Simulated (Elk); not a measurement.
SnTe (Fm-3m): ground state

Level of theory: LDA, all-electron APW+lo in Elk 11.2.3 with local patches, scalar-relativistic.

The species files are Elk's own with the sphere radii set to Sn 2.6, Te 2.6 bohr.

Launched as:

```sh
OMP_NUM_THREADS=1 elk
```

Input:

```
tasks
  0

xctype
  3

rgkmax
  7.5

gmaxvr
  14.0

lmaxapw
  9

lmaxo
  7

lmaxi
  2

nrmtscf
  1.5

lradstp
  4

nempty
  5

epspot
  1e-06

epsengy
  0.0001

maxscl
  150

swidth
  0.001

sppath
  './'

avec
  0.00000000000 5.95424355978 5.95424355978
  5.95424355978 0.00000000000 5.95424355978
  5.95424355978 5.95424355978 0.00000000000

atoms
  2
  'Sn.in'
  1
  0.000000000000 0.000000000000 0.000000000000   0.000 0.000 0.000
  'Te.in'
  1
  0.500000000000 0.500000000000 0.500000000000   0.000 0.000 0.000

ngridk
  6 6 6
```

The program printed:

```
| Elk code version 11.2.3 |

All units are atomic (Hartree, Bohr, etc.)

| Ground-state run starting from atomic densities |

Lattice vectors :
   0.000000000       5.954243560       5.954243560
   5.954243560       0.000000000       5.954243560
   5.954243560       5.954243560       0.000000000

Reciprocal lattice vectors :
 -0.5276224632      0.5276224632      0.5276224632
  0.5276224632     -0.5276224632      0.5276224632
  0.5276224632      0.5276224632     -0.5276224632

Unit cell volume      :    422.1917888
Brillouin zone volume :   0.5875296963

Muffin-tin inner radius fraction :   0.1000000000E-01

Nuclei treated as point charges

Species : 1 (Sn)
 parameters loaded from : Sn.in
 name : tin
 nuclear charge    :   -50.00000000
 electronic charge :    50.00000000
 atomic mass :    216395.0922
 muffin-tin radius :    2.600000000
 number of radial points in muffin-tin :    897
 inner part over the whole radius :   0.9817710753E-02
 number on inner part of muffin-tin    :    645
 approximate nuclear radius :   0.8828114845E-04
 number of mesh points to nuclear radius :    336
 atomic positions (lattice), magnetic fields (Cartesian) :
  1 :   0.00000000  0.00000000  0.00000000    0.00000000  0.00000000  0.00000000

Species : 2 (Te)
 parameters loaded from : Te.in
 name : tellurium
 nuclear charge    :   -52.00000000
 electronic charge :    52.00000000
 atomic mass :    232600.5708
 muffin-tin radius :    2.600000000
 number of radial points in muffin-tin :    897
 inner part over the whole radius :   0.9763707315E-02
 number on inner part of muffin-tin    :    645
 approximate nuclear radius :   0.8944870508E-04
 number of mesh points to nuclear radius :    338
 atomic positions (lattice), magnetic fields (Cartesian) :
  1 :   0.50000000  0.50000000  0.50000000    0.00000000  0.00000000  0.00000000

Total number of atoms per unit cell :    2
Total muffin-tin volume :    147.2443533
 ratio of muffin-tin to unit cell volume :   0.3487617647

Spin treatment :
[... 71 lines left out ...]
 nuclear-nuclear             :     -1239.7138670340
 electron-nuclear            :     -29070.814894733
 Hartree                     :      3999.6451889696
 Madelung                    :     -15763.966711090
 xc potential                :     -446.07783664156
 exchange                    :     -320.60806527525
 correlation                 :     -9.7838559052778
 electron entropic           :    -0.34481848036222E-04
 total energy                :     -12965.568924821

Density of states at Fermi energy :    10.74966082
 (states/Hartree/unit cell)

Estimated indirect band gap :   0.3085323584E-02
 from k-point 4 to k-point 4
Estimated direct band gap   :   0.3085323584E-02
 at k-point 4

Charges :
 core                        :    66.00000000
 valence                     :    36.00000000
 interstitial                :    4.008196469
 muffin-tins (core leakage)
  species : 1 (Sn)
   atom 1                    :    47.93851046     (  0.6820333758E-04)
  species : 2 (Te)
   atom 1                    :    50.05329307     (  0.4174340978E-03)
 total in muffin-tins        :    97.99180353
 total calculated charge     :    101.9992769
 total charge                :    102.0000000
 error                       :   0.7230641841E-03

[... loops left out ...]

| Loop number : 15 |

Energies :
 Fermi                       :     0.21146895349723
 sum of occupied eigenvalues :     -7854.4940458310
 electron kinetic            :      13677.674559206
 core electron kinetic       :      13270.588206308
 Coulomb                     :     -26312.308785409
 Coulomb potential           :     -21093.927476140
 nuclear-nuclear             :     -1239.7138670340
 electron-nuclear            :     -29073.576083847
 Hartree                     :      4000.9811654712
 Madelung                    :     -15765.345047339
 xc potential                :     -438.24112889684
 exchange                    :     -320.66133684322
 correlation                 :     -9.7847170240540
 electron entropic           :    -0.27797934064775E-04
 total energy                :     -12965.080307868

Density of states at Fermi energy :    8.058126749
 (states/Hartree/unit cell)

Estimated indirect band gap :   0.3906309528E-02
 from k-point 4 to k-point 4
Estimated direct band gap   :   0.3906309528E-02
 at k-point 4

Charges :
 core                        :    66.00000000
 valence                     :    36.00000000
 interstitial                :    4.025161334
 muffin-tins (core leakage)
  species : 1 (Sn)
   atom 1                    :    48.00812328     (  0.6630088732E-04)
  species : 2 (Te)
   atom 1                    :    49.96671539     (  0.4080014653E-03)
 total in muffin-tins        :    97.97483867
 total calculated charge     :    101.9992920
 total charge                :    102.0000000
 error                       :   0.7080276522E-03

| Self-consistent loop stopped |

Warning : core states of species 2 leak from the muffin-tin :   0.4080014653E-03

Wrote STATE.OUT
```

The run converged.

Caveats: no spin-orbit coupling on heavy atoms; an audit marked the listed cell as up to 0.3 per cent off later refinements; rock-salt SnTe distorts to a rhombohedral form at low temperature, and its gap hangs on spin-orbit coupling.

It took 9.6 s on 1 thread of Arm Neoverse V1, with other jobs on the host, peak memory 0.08 GiB.
